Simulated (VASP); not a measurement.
Crystal: KCaF3.

```
Ca K F
1.0
     4.48173    0.00000    0.00000
     0.00000    4.48173    0.00000
     0.00000    0.00000    4.48173
Ca K F
1 1 3
Direct
  0.00000 0.00000 0.00000
  0.50000 0.50000 0.50000
  0.50000 0.00000 0.00000
  0.00000 0.00000 0.50000
  0.00000 0.50000 0.00000
```

The cell comes from a database or a generator and needn't be the stable form of this composition.

| Item | Value |
| --- | --- |
| Program | VASP 6.6.1 |
| Task | single point |
| Functional | PBE |
| Potentials or basis | VASP PAW PBE potentials, release 64 (Ca_pv, K_pv, F) |
| Cutoff | 900 eV |
| k mesh | 6 × 6 × 6 |
| Occupations | gaussian, width 0.02 eV |
| Spin | no spin polarisation |

On this cell: pressure 0.0 GPa; largest force zero by symmetry; band gap on the k mesh 6.13 eV, indirect (least direct gap 6.30 eV).

The same run follows on a disturbed copy (grid = ENCUT=900 k=6x6x6 ISMEAR=0 SIGMA=0.02 PREC=Accurate EDIFF=1e-08 LREAL=False ADDGRID=False LASPH=True; atoms moved at random, drawn with an rms of 0.1 Å):

```
CELL_PARAMETERS angstrom
4.48173 0.00000 0.00000
0.00000 4.48173 0.00000
0.00000 0.00000 4.48173
ATOMIC_POSITIONS crystal
Ca 0.01930 0.99008 0.01613
K 0.50187 0.50979 0.49288
F 0.50718 0.99111 0.00629
F 0.99410 0.98667 0.48826
F 0.01583 0.49018 0.99055
```

**Question.** What changes?

**Answer.** The energy moves by +14.8 meV/atom; pressure 0.4 GPa; largest force 1.076 eV/Å; band gap on the k mesh 6.12 eV, indirect (least direct gap 6.31 eV).

Forces on the atoms (eV/Å):
```
Ca  -0.455  0.081 -0.972
K    0.067 -0.030  0.068
F    0.303 -0.036 -0.002
F    0.053 -0.031  0.877
F    0.031  0.015  0.027
```

Stress tensor (GPa, compression positive):
```
 0.26 -0.02 -0.11
-0.02 -0.04 -0.06
-0.11 -0.06  1.02
```

A k mesh can miss the band edges.

Of two timed runs behind this (PBE single point; inputs of 5 atoms), the shorter took 68 s of wall time and the longer 6.3 min, on one MPI rank of Intel Xeon 6975P-C (Granite Rapids). Launch command: `mpirun -np 1 vasp_std > vasp.out`. The hosts were shared with other jobs.
